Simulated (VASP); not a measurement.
# TiB (F-43m) in VASP: a series of runs

Runs on TiB. Level: LDA. Tasks: single point.

All numbers are computed with VASP 6.6.1; they aren't measurements. Logs are shortened: lines on timing, memory, paths and dates and some standing lists are left out, and cuts for length are marked.

### 1 The cell of the first run

Symmetry: F-43m, No. 216, cubic system. Conventional cell: a = 4.202 Å, b = 4.202 Å, c = 4.202 Å, α = 90.00°, β = 90.00°, γ = 90.00°. Ti (site symmetry -43m) is surrounded by 4 B at 1.82 Å. B (site symmetry -43m) has 4 Ti at 1.82 Å as nearest neighbours.

### 2 Single point, LDA (atoms shaken by about 0.1 Å, then relaxed in the fixed cell)

INCAR reads:

```
SYSTEM = TiB
PREC = Accurate ; ENCUT = 520
EDIFF = 1E-7 ; ISMEAR = -1
SIGMA = 0.05 ; LREAL = .False.
LASPH = .True. ; NELM = 100
ALGO = Fast ; ISIF = 2
LWAVE = .False. ; LCHARG = .True.
LELF = .True. ; LVHAR = .True.
NBANDS = 14
```

KPOINTS reads:

```
regular mesh
0
Gamma
  9 9 9
  0 0 0
```

POSCAR reads:

```
TiB
1.0
    0.0000000000      2.1010000000      2.1010000000
    2.1010000000      0.0000000000      2.1010000000
    2.1010000000      2.1010000000      0.0000000000
Ti B
1 1
Direct
    0.2360661572      0.2520711092      0.2592616332
   -0.0139332672      0.0020705108      0.0092620768
```

Potentials or basis: VASP PAW LDA potentials, release 64 (Ti_sv, B).

The run is started by

```
> cat potpaw_LDA.64/Ti_sv/POTCAR potpaw_LDA.64/B/POTCAR > POTCAR
> mpirun -np 1 vasp_std > vasp.out
```

OUTCAR:

```text
SYSTEM = TiB
   PREC = Accurate
   ENCUT = 520
   EDIFF = 1E-7
   ISMEAR = -1
   LREAL = .False.
   LASPH = .True.
   NELM = 100
   ISIF = 2

 ion  position               nearest neighbor table
   1  0.236  0.252  0.259-   2 1.82   2 1.82   2 1.82   2 1.82
   2  0.986  0.002  0.009-   1 1.82   1 1.82   1 1.82   1 1.82

  LATTYP: Found a face centered cubic cell.
 ALAT       =     4.2020000000

  Lattice vectors:

 A1 = (   0.0000000000,   2.1010000000,   2.1010000000)
 A2 = (   2.1010000000,   0.0000000000,   2.1010000000)
 A3 = (   2.1010000000,   2.1010000000,   0.0000000000)

Analysis of symmetry for initial positions (statically):
=====================================================================
 Subroutine PRICEL returns:
 Original cell was already a primitive cell.

 Routine SETGRP: Setting up the symmetry group for a
 face centered cubic supercell.

 Subroutine GETGRP returns: Found 24 space group operations
 (whereof  1 operations were pure point group operations)
 out of a pool of 48 trial point group operations.

The static configuration has the point symmetry C_1 .
 The point group associated with its full space group is T_d .

Analysis of symmetry for dynamics (positions and initial velocities):
=====================================================================
 Subroutine PRICEL returns:
 Original cell was already a primitive cell.

 Routine SETGRP: Setting up the symmetry group for a
 face centered cubic supercell.

 Subroutine GETGRP returns: Found 24 space group operations
 (whereof  1 operations were pure point group operations)
 out of a pool of 48 trial point group operations.

The dynamic configuration has the point symmetry C_1 .
 The point group associated with its full space group is T_d .

 Subroutine INISYM returns: Found 24 space group operations
 (whereof  1 operations are pure point group operations),
 and found     1 'primitive' translations

----------------------------------------------------------------------------------------

                                     Primitive cell

  volume of cell :      18.5485

  direct lattice vectors                    reciprocal lattice vectors
     0.000000000  2.101000000  2.101000000    -0.237981913  0.237981913  0.237981913
     2.101000000  0.000000000  2.101000000     0.237981913 -0.237981913  0.237981913
     2.101000000  2.101000000  0.000000000     0.237981913  0.237981913 -0.237981913

  length of vectors
     2.971262695  2.971262695  2.971262695     0.412196765  0.412196765  0.412196765

  position of ions in fractional coordinates (direct lattice)
     0.236066157  0.252071109  0.259261633
[... 92 lines left out ...]
   EFERMI =   0.00;   METHOD = LEGACY
   ISMEAR =    -1;   SIGMA  =   0.05  broadening in eV -4-tet -1-fermi 0-gaus
   EFERMI_NEDOS =   21; number of points for ismear=-14 and -15
   IALGO  =     68    algorithm
   IMIX   =      4    mixing-type and parameters
     AMIX     =   0.40;   BMIX     =  1.00
     AMIX_MAG =   1.60;   BMIX_MAG =  1.00
  volume/ion in A,a.u.               =       9.27        62.59
  Fermi-wavevector in a.u.,A,eV,Ry     =   1.525232  2.882270 31.651671  2.326332
  Thomas-Fermi vector in A             =   2.633430
   LORBIT       =      0    0 simple, 1 ext, 2 COOP (PROOUT), +10 PAW based schemes
   GGA     = CA    functional components
   LHFCALC =     F    Hartree Fock is set to
   AEXX    =    0.0000 exact exchange contribution
   IVDW    =     0    specifies the selected vdW correction
   LEPSILON=     F    determine dielectric tensor
   LRPA    =     F    only Hartree local field effects (RPA)
 non-spin polarized calculation
 RMM-DIIS sequential band-by-band and
  energy-cutoff  :      520.00
  volume of cell :       18.55
 maximum number of plane-waves:       531
 NGX is ok and might be reduce to    24
   NGX = 11   NGY = 11   NGZ = 11

 number of electron      15.0000001 magnetization

 Free energy of the ion-electron system (eV)
  ---------------------------------------------------
  ext. energy  EPLUGINS =         0.00000000
  ---------------------------------------------------
  free energy    TOTEN  =       -12.01392310 eV

  energy without entropy =      -12.00619451  energy(sigma->0) =      -12.01005881

 E-fermi :   9.2382     XC(G=0): -13.0034

 val. band max:        9.1886610427   @ k =  -0.3333   0.4444   0.1111
 cond. band min:       9.2464492530   @ k =   0.4444   0.3333   0.0000
 fundamental gap:      0.0577882103
 Fermi energy:         9.2381544309

 k-point     1 :       0.0000    0.0000    0.0000
  band No.  band energies     occupation
      1     -45.0200      2.00000
      2     -21.4864      2.00000
      3     -21.4864      2.00000
      4     -21.4864      2.00000
      5       0.3297      2.00000
      6       7.2462      2.00000
      7       7.2462      2.00000
      8       7.2462      2.00000
      9      12.4018      0.00000
     10      12.4018      0.00000
     11      21.5927      0.00000
     12      21.9155      0.00000
     13      21.9155      0.00000
     14      21.9156      0.00000
[... 377 lines left out ...]
      1     -44.8633      2.00000
      2     -22.1918      2.00000
      3     -21.7905      2.00000
      4     -21.7905      2.00000
      5       4.3433      2.00000
      6       5.1524      2.00000
      7      10.1878      0.00000
      8      10.8277      0.00000
      9      10.8277      0.00000
     10      13.8097      0.00000
     11      15.6729      0.00000
     12      15.6729      0.00000
     13      17.0230      0.00000
     14      25.1866      0.00000

 [... further k-points ...]

------------------------ aborting loop because EDIFF is reached ----------------------------------------

  FORCE on cell =-STRESS in cart. coord.  units (eV):
  Direction    XX          YY          ZZ          XY          YZ          ZX
  --------------------------------------------------------------------------------------
  -------------------------------------------------------------------------------------
  Total       12.2050047     12.2050047     12.2050047      0.0000000      0.0000000      0.0000000
  in kB     1054.2421620   1054.2421620   1054.2421620      0.0000000      0.0000000      0.0000000
  external PRESSURE =    1054.2421620 kB  Pullay stress =       0.0000000 kB

 VOLUME and BASIS-vectors are now :
 -----------------------------------------------------------------------------
  energy-cutoff  :      520.00
  volume of cell :       18.55
      direct lattice vectors                 reciprocal lattice vectors
     0.000000000  2.101000000  2.101000000    -0.237981913  0.237981913  0.237981913
     2.101000000  0.000000000  2.101000000     0.237981913 -0.237981913  0.237981913
     2.101000000  2.101000000  0.000000000     0.237981913  0.237981913 -0.237981913

 POSITION                                       TOTAL-FORCE (eV/Angst)
 -----------------------------------------------------------------------------------
      1.07431      1.04068      1.02558        -0.000000     -0.000000     -0.000000
      0.02381      2.09119      2.07608         0.000000      0.000000      0.000000
 -----------------------------------------------------------------------------------
    total drift:                                0.000010     -0.000075      0.000002

  FREE ENERGIE OF THE ION-ELECTRON SYSTEM (eV)
  ---------------------------------------------------
  free  energy   TOTEN  =       -12.0139231015 eV

  energy  without entropy=      -12.0061945139  energy(sigma->0) =      -12.01005881
```

OSZICAR:

```text
N       E                     dE             d eps       ncg     rms          rms(c)
DAV:   1     0.122799237660E+03    0.12280E+03   -0.78755E+03   980   0.131E+03
DAV:   2    -0.527836033113E+01   -0.12808E+03   -0.12153E+03  1016   0.337E+02
[... 16 lines left out ...]
RMM:  19    -0.120139279225E+02   -0.12026E-05   -0.97689E-06  1337   0.187E-02    0.152E-01
RMM:  20    -0.120139222408E+02    0.56817E-05   -0.17176E-04  1574   0.129E-01    0.532E-02
RMM:  21    -0.120139230961E+02   -0.85526E-06   -0.11233E-05  1405   0.376E-02    0.294E-02
RMM:  22    -0.120139232758E+02   -0.17967E-06   -0.73578E-07  1225   0.100E-02    0.283E-02
RMM:  23    -0.120139231048E+02    0.17097E-06   -0.34503E-06  1180   0.191E-02    0.153E-02
RMM:  24    -0.120139231190E+02   -0.14199E-07   -0.12295E-06  1054   0.118E-02    0.768E-03
RMM:  25    -0.120139231015E+02    0.17449E-07   -0.25325E-07  1001   0.592E-03
   1 F= -.12013923E+02 E0= -.12010059E+02  d E =-.772859E-02
```

Wall time 14 s (1 thread of AMD EPYC 9R45 (Zen 5), shared host); peak memory 0.1 GiB.

Results:

| Property | Result |
| --- | --- |
| Free energy | -12.0139 eV |
| Pressure | 105.4 GPa |
| Band gap on the k mesh | none (metal or under the smearing width) |

Levels at points of the mesh, in eV from the Fermi level:
```csv
k point,band 4,band 5,band 6,band 7,band 8,band 9,band 10,band 11,band 12,band 13
"(0.00, 0.00, 0.00)",-30.72,-8.91,-1.99,-1.99,-1.99,3.16,3.16,12.35,12.68,12.68
```

Caveat: the pressure on the cell as given is tens of GPa.

### 3 Single point, LDA

INCAR reads:

```
PREC = Accurate
ENCUT = 520
EDIFF = 1E-6
ISMEAR = -1
SIGMA = 0.05
LREAL = False
LASPH = True
NELM = 100
ALGO = Normal
ISIF = 2
LWAVE = False
LCHARG = True
GGA = CA
LELF = True
LVHAR = True
NBANDS = 14
```

KPOINTS reads:

```
Automatic mesh
0
Gamma
  9 9 9
```

POSCAR reads:

```
TiB
1.0
    0.0000000000      2.1010000000      2.1010000000
    2.1010000000      0.0000000000      2.1010000000
    2.1010000000      2.1010000000      0.0000000000
Ti B
1 1
Direct
    0.2360663892      0.2520709962      0.2592615022
   -0.0139334992      0.0020706238      0.0092622078
```

Potentials or basis: VASP PAW LDA potentials, release 64 (Ti_sv, B).

The run is started by

```
> cat potpaw_LDA.64/Ti_sv/POTCAR potpaw_LDA.64/B/POTCAR > POTCAR
> mpirun -np 1 vasp_std > vasp.out
```

OUTCAR:

```text
PREC = Accurate
   ENCUT = 520
   EDIFF = 1E-6
   ISMEAR = -1
   LREAL = False
   LASPH = True
   NELM = 100
   ISIF = 2
   GGA = CA

 ion  position               nearest neighbor table
   1  0.236  0.252  0.259-   2 1.82   2 1.82   2 1.82   2 1.82
   2  0.986  0.002  0.009-   1 1.82   1 1.82   1 1.82   1 1.82

  LATTYP: Found a face centered cubic cell.
 ALAT       =     4.2020000000

  Lattice vectors:

 A1 = (   0.0000000000,   2.1010000000,   2.1010000000)
 A2 = (   2.1010000000,   0.0000000000,   2.1010000000)
 A3 = (   2.1010000000,   2.1010000000,   0.0000000000)

Analysis of symmetry for initial positions (statically):
=====================================================================
 Subroutine PRICEL returns:
 Original cell was already a primitive cell.

 Routine SETGRP: Setting up the symmetry group for a
 face centered cubic supercell.

 Subroutine GETGRP returns: Found 24 space group operations
 (whereof  1 operations were pure point group operations)
 out of a pool of 48 trial point group operations.

The static configuration has the point symmetry C_1 .
 The point group associated with its full space group is T_d .
[... 177 lines left out ...]
      6       7.2461      2.00000
      7       7.2462      2.00000
      8       7.2462      2.00000
      9      12.4018      0.00000
     10      12.4018      0.00000
     11      21.5683      0.00000
     12      21.9154      0.00000
     13      21.9154      0.00000
     14      21.9154      0.00000
[... 377 lines left out ...]
      1     -44.8634      2.00000
      2     -22.1917      2.00000
      3     -21.7905      2.00000
      4     -21.7905      2.00000
      5       4.3430      2.00000
      6       5.1522      2.00000
      7      10.1876      0.00000
      8      10.8276      0.00000
      9      10.8276      0.00000
     10      13.8097      0.00000
     11      15.6728      0.00000
     12      15.6728      0.00000
     13      17.0219      0.00000
     14      25.1845      0.00000

 [... further k-points ...]

------------------------ aborting loop because EDIFF is reached ----------------------------------------

  FORCE on cell =-STRESS in cart. coord.  units (eV):
  Direction    XX          YY          ZZ          XY          YZ          ZX
  --------------------------------------------------------------------------------------
  -------------------------------------------------------------------------------------
  Total       12.2229915     12.2229915     12.2229915     -0.0000000      0.0000000      0.0000000
  in kB     1055.7958228   1055.7958228   1055.7958228     -0.0000000      0.0000000      0.0000000
  external PRESSURE =    1055.7958228 kB  Pullay stress =       0.0000000 kB

 VOLUME and BASIS-vectors are now :
 -----------------------------------------------------------------------------
  energy-cutoff  :      520.00
  volume of cell :       18.55
      direct lattice vectors                 reciprocal lattice vectors
     0.000000000  2.101000000  2.101000000    -0.237981913  0.237981913  0.237981913
     2.101000000  0.000000000  2.101000000     0.237981913 -0.237981913  0.237981913
     2.101000000  2.101000000  0.000000000     0.237981913  0.237981913 -0.237981913

 POSITION                                       TOTAL-FORCE (eV/Angst)
 -----------------------------------------------------------------------------------
      1.07431      1.04068      1.02558         0.000000      0.000000      0.000000
      0.02381      2.09119      2.07608         0.000000     -0.000000     -0.000000
 -----------------------------------------------------------------------------------
    total drift:                               -0.000023     -0.000061      0.000019

  FREE ENERGIE OF THE ION-ELECTRON SYSTEM (eV)
  ---------------------------------------------------
  free  energy   TOTEN  =       -12.0139051318 eV

  energy  without entropy=      -12.0061787082  energy(sigma->0) =      -12.01004192
```

Wall time 6.2 s (1 thread of AMD EPYC 9R45 (Zen 5), shared host); peak memory 0.1 GiB.

What came out:

```
Free energy            : -12.0139 eV
Pressure               : 105.6 GPa
Band gap on the k mesh : none (metal or under the smearing width)
```

Caveat: the pressure on the cell as given is tens of GPa.
